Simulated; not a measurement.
KNbO3:

```
CELL_PARAMETERS angstrom
4.02918 0.00000 0.00000
0.00000 4.02918 0.00000
0.00000 0.00000 4.02918
ATOMIC_POSITIONS crystal
Nb 0.50000 0.50000 0.50000
K 0.00000 0.00000 0.00000
O 0.50000 0.50000 0.00000
O 0.50000 0.00000 0.50000
O 0.00000 0.50000 0.50000
```

Measurements of this composition are mostly on another form, of space group No. 38.

| Quantity | Value |
| --- | --- |
| Program | unnamed code |
| Task | single point |
| Functional | PBE |
| Potentials or basis | built-in PAW |
| Cutoff | 420 eV (not typed: the program's choice for these potentials) |
| k mesh | 7 × 7 × 7 |
| Occupations | fermi-dirac, width 0.05 eV |
| Spin | no spin polarisation |

On this cell: pressure -0.4 GPa; largest force zero by symmetry; band gap on the k mesh 1.58 eV, indirect (least direct gap 2.18 eV).

The same run follows on a disturbed copy (atoms moved at random, drawn with an rms of 0.05 Å):

```
Nb K O
1.0
     4.02918    0.00000    0.00000
     0.00000    4.02918    0.00000
     0.00000    0.00000    4.02918
Nb K O
1 1 3
Cartesian
  2.0082 1.9812 2.0648
  0.0221 0.0295 -0.0219
  2.0332 2.0115 0.0045
  1.9556 0.0001 2.0426
  -0.0004 2.0221 2.0279
```

Question: What changes?

Answer: The energy moves by +2.5 meV/atom; pressure -0.1 GPa; largest force 0.373 eV/Å; band gap on the k mesh 1.62 eV, indirect (least direct gap 2.24 eV).

Forces in eV/Å, atoms in the order of the input:
```
Nb   0.033 -0.068  0.104
K   -0.113 -0.174  0.207
O   -0.033  0.031 -0.094
O    0.266  0.222 -0.137
O   -0.153 -0.010 -0.079
```

Stress tensor (GPa, compression positive):
```
-0.29 -0.04 -0.11
-0.04 -0.12 -0.08
-0.11 -0.08  0.18
```

Caveats: odd divisions of the mesh miss points on the zone boundary, where band edges often lie, so the gap on the mesh can be too wide.

A k mesh can miss the band edges.

Of two timed runs behind this (PBE single point; inputs of 5 atoms), the shorter took 2 s of wall time and the longer 23 s, on one thread of Intel Xeon at 2.3 GHz. Launch command: `dft run input.yaml --threads 1 --pin off --max-ram 3584MiB --backend cpu --events-out ev --progress --plain --runs-dir out`. The hosts were shared with other jobs. The program was a development build.
